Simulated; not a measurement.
Here is a calculation.

The input input.yaml:

```yaml
crystal:
  lattice:
    - [4.44475, 0.0, 0.0]
    - [0.0, 3.617669, 0.0]
    - [-1.831498, 0.0, 4.791127]
  atoms:
    - { symbol: Si, position: [0.881882, 0.753581, 0.852991] }
    - { symbol: Si, position: [0.135541, 0.257574, 0.160413] }
    - { symbol: Mg, position: [0.347683, 0.256756, 0.708162] }
    - { symbol: Mg, position: [0.665964, 0.741037, 0.284734] }
kpoints:
  mp_grid: { grid: [7, 7, 6] }
scf:
  occupations: { method: fermi_dirac, width: 0.05 }
hamiltonian:
  xc: pbesol
  pseudopotentials: { kind: all_electron, lapw: { basis_error: 0.001 } }
output:
  forces: true
  stress: true
  eigenvalues: true
  populations: true
```

Potentials or basis: all-electron LAPW, scalar-relativistic.

Launch:

```console
$ dft run input.yaml --threads 2 --pin off --max-ram 8192MiB --backend cpu --events-out ev --progress --plain --runs-dir out
```

Q: What does it give for the pressure?

A: -1.2 GPa.

Q: What does it give for the Loewdin charges?

A: Si -1.08, -1.09; Mg +1.31 e.

Q: Predict the largest force.

A: 0.479 eV/Å.

Stress tensor (GPa, compression positive):
```
-0.93 -0.01 -0.73
-0.01 -1.74 -0.22
-0.73 -0.22 -0.81
```

The PBEsol single point behind this (4 atoms in its input) took 44 s (wall time) on 2 threads of AMD EPYC 7R43 (Zen 3), with a peak memory of 0.6 GiB. The host was shared, and the program was a development build.
